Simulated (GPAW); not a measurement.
Zn2SeS:

```
Se Zn S
1.0
     3.90929    0.00000    0.00000
     0.00000    3.90929    0.00000
     0.00000    0.00000    5.52212
Se Zn S
1 2 1
Direct
  0.00000 0.00000 0.50000
  0.00000 0.50000 0.23694
  0.50000 0.00000 0.76306
  0.50000 0.50000 0.00000
```

The cell comes from a database or a generator and needn't be the stable form of this composition.

| Property | Result |
| --- | --- |
| Program | GPAW 26.7.0 |
| Task | relaxation of cell and atoms |
| Functional | PBEsol |
| Dispersion | D3(BJ)+ATM |
| Potentials or basis | PAW data sets generated in the run's folder for this functional |
| Cutoff | 600 eV |
| Basis | pw |
| k mesh | 5 × 5 × 4 |
| Occupations | fermi-dirac, width 0.05 eV |
| Spin | no spin polarisation |

At the start: pressure -2.9 GPa; volume 21.10 Å³/atom.

Problem. Where does the relaxation end?

Solution. Over 4 steps the energy falls by 8.0 meV/atom and the volume is 20.23 Å³/atom (-4.1 %); space group P-4m2 (No. 115, to 0.05 Å).

Step by step:
```csv
step,energy change (eV),largest force (eV/Å),pressure (GPa),volume (Å³)
1,0.0000,0.0006,-2.93,84.39
2,-0.0060,0.0026,-2.66,84.04
3,-0.0320,0.0210,0.16,80.77
4,-0.0321,0.0170,-0.01,80.94
```

Final structure:
```
Se Zn S
1.0
     3.85581    0.00000    0.00000
     0.00000    3.85581    0.00000
     0.00000    0.00000    5.44412
Se Zn S
1 2 1
Cartesian
  0.0000 0.0000 2.7221
  0.0000 1.9279 1.2893
  1.9279 0.0000 4.1549
  1.9279 1.9279 0.0000
```

Caveat: the real-space grid changes only in steps as the cell moves.

Time and hardware: the GPAW run behind this (4 atoms in its input) needed 97 s (wall time) on one thread of Intel Xeon Platinum 8488C (Sapphire Rapids). The host was shared with other jobs.
